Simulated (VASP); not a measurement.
Runs of VASP 6.6.1 on C. Symmetry: Fd-3m, No. 227, cubic system. Conventional cell: a = 3.555 Å, b = 3.555 Å, c = 3.555 Å, α = 90.00°, β = 90.00°, γ = 90.00°. C (site symmetry -43m) is surrounded by 4 C at 1.54 Å. This isn't the form of C at room conditions, which is graphite.

```tsv
task	cell	gap on the mesh (eV)	pressure (GPa)
relaxation of the atoms	atoms relaxed	4.03	0.0
relaxation of the atoms	atoms relaxed from: a relaxed cell with its volume scaled by 1.06	3.90	-23.6
relaxation of cell and atoms	relaxed	4.03	0.0
relaxation of the atoms	atoms relaxed from: a relaxed cell with its volume scaled by 1.04	(a)	-16.5
relaxation of the atoms	atoms relaxed from: a relaxed cell with its volume scaled by 0.94	4.17	31.3
```

Alike in all rows: level PBEsol; potentials or basis VASP PAW PBE potentials, release 64 (C); no spin polarisation; k mesh 14 × 14 × 14; cutoff (eV) 600; smearing gaussian 0.03 eV.

Task: Fill in the values left out.

Result: (a) 3.94.

Caveats: the relaxation stopped at its first step, so nothing moved; the PAW data sets were made with another functional, which shifts forces and pressure a little; the pressure on the cell as given is tens of GPa (some runs).

A k mesh can miss the band edges.

Runs at the PBE level aren't shown here.

Wall time of the runs with 2 atoms in the input: PBEsol relaxation (4 runs), 4.3 to 4.5 s each; PBEsol cell relaxation, 4.5 s. They ran on one MPI rank of Intel Xeon 6975P-C (Granite Rapids). Launch command: `mpirun -np 1 vasp_std > vasp.out`. Each time covers all that its run computed. The hosts were shared, so the times are rough.
